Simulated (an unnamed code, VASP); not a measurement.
Given: the input of a run of VASP 6.6.1 on MgH2.

File POSCAR:

```
MgH2
1.0
    0.0000000000      2.3157993208      2.3157993208
    2.3157993208      0.0000000000      2.3157993208
    2.3157993208      2.3157993208      0.0000000000
Mg H
1 2
Direct
    0.0000000000      0.0000000000      0.0000000000
    0.2500000000      0.2500000000      0.2500000000
    0.7500000000      0.7500000000      0.7500000000
```

The input INCAR.step1:

```
ALGO = Normal
EDIFF = 1E-5
ENCUT = 600
GGA = PE
ISMEAR = -1
LASPH = T
LCHARG = F
LREAL = F
LWAVE = T
NELM = 60
PREC = Accurate
SIGMA = 0.02
```

Contents of INCAR.step2:

```
AEXX = 0.25
ALGO = Normal
EDIFF = 1E-6
EDIFFG = -0.005
ENCUT = 600
GGA = PE
HFRCUT = -1
IBRION = 2
ISIF = 3
ISMEAR = -1
ISTART = 1
LASPH = T
LCHARG = F
LHFCALC = T
LREAL = F
LWAVE = F
NELM = 60
NSW = 40
PREC = Accurate
PRECFOCK = Normal
SIGMA = 0.02
```

The input KPOINTS:

```
k-points
0
Gamma
  5 5 5
```

Potentials or basis: VASP PAW PBE potentials, release 64 (Mg, H).

Command:

```sh
$ cat potpaw_PBE.64/Mg/POTCAR potpaw_PBE.64/H/POTCAR > POTCAR
$ cp INCAR.step1 INCAR
$ mpirun -np 1 vasp_std > vasp.out
$ cp INCAR.step2 INCAR
$ mpirun -np 1 vasp_std > vasp.out
```

Question: Translate it to the unnamed code. Potentials there: unnamed-code PAW.

Answer: As run (the cutoff follows the program's own potentials):

File input.yaml:

```yaml
crystal:
  lattice:
    - [0.0, 2.3157993208, 2.3157993208]
    - [2.3157993208, 0.0, 2.3157993208]
    - [2.3157993208, 2.3157993208, 0.0]
  atoms:
    - { symbol: Mg, position: [0.0, 0.0, 0.0] }
    - { symbol: H, position: [0.25, 0.25, 0.25] }
    - { symbol: H, position: [0.75, 0.75, 0.75] }
hamiltonian:
  xc: pbe0
  pseudopotentials: { kind: paw }
kpoints:
  mp_grid: { grid: [5, 5, 5] }
scf:
  occupations: { method: fermi_dirac, width: 0.02 }
output:
  forces: true
  stress: true
  eigenvalues: true
relax:
  f_tol: 0.01
  max_steps: 40
  cell: { stress_tol: 0.05 }
```

Potentials or basis: unnamed-code PAW.

Launch:

```bash
$ dft run input.yaml --threads 2 --pin off --max-ram 5632MiB --backend cpu --events-out ev --progress --plain --runs-dir out
```

Both were run:

|  | VASP | unnamed code | unnamed code less VASP |
| --- | --- | --- | --- |
| gap on the k mesh at the Fermi level, each at its own relaxed structure (eV) | 0.59 | 0.65 | +0.052 |
| relaxed volume (Å³/atom) | 8.84 | 8.88 | +0.033 |
| relaxed cell length with the largest relative difference (Å) | 3.348 | 3.352 | +0.0041 |
| energy change over the relaxation (meV/atom) | -8 | -9 | -1.2 |

The two sets of potentials don't hold the same shells in valence.

Caveats: the k mesh is coarse (spacing up to 0.47 Å⁻¹), so the values aren't converged, least of all with exact exchange; the PAW data sets were made with another functional, which shifts forces and pressure a little (VASP); an odd mesh through Γ misses points on the zone boundary, where band edges often lie (VASP); odd divisions of the mesh miss points on the zone boundary, where band edges often lie, so the gap on the mesh can be too wide (unnamed code); the plane-wave basis is chosen anew once the cell has moved, so the energies of steps on either side of that aren't comparable (unnamed code); the PAW data sets come from PBE, with cores solved anew for the run's functional, which leaves a small shift of forces and pressure (unnamed code).

Run times:

- unnamed code: 18 s of wall time on 2 threads of an Arm Neoverse V1, started by `dft run input.yaml --threads 2 --pin off --max-ram 5632MiB --backend cpu --events-out ev --progress --plain --runs-dir out`.

Each run was timed once on a shared host, so it is rough. The unnamed code's time covers its whole relaxation, of 4 steps. The unnamed code was a development build. These times show the scale of the cost.
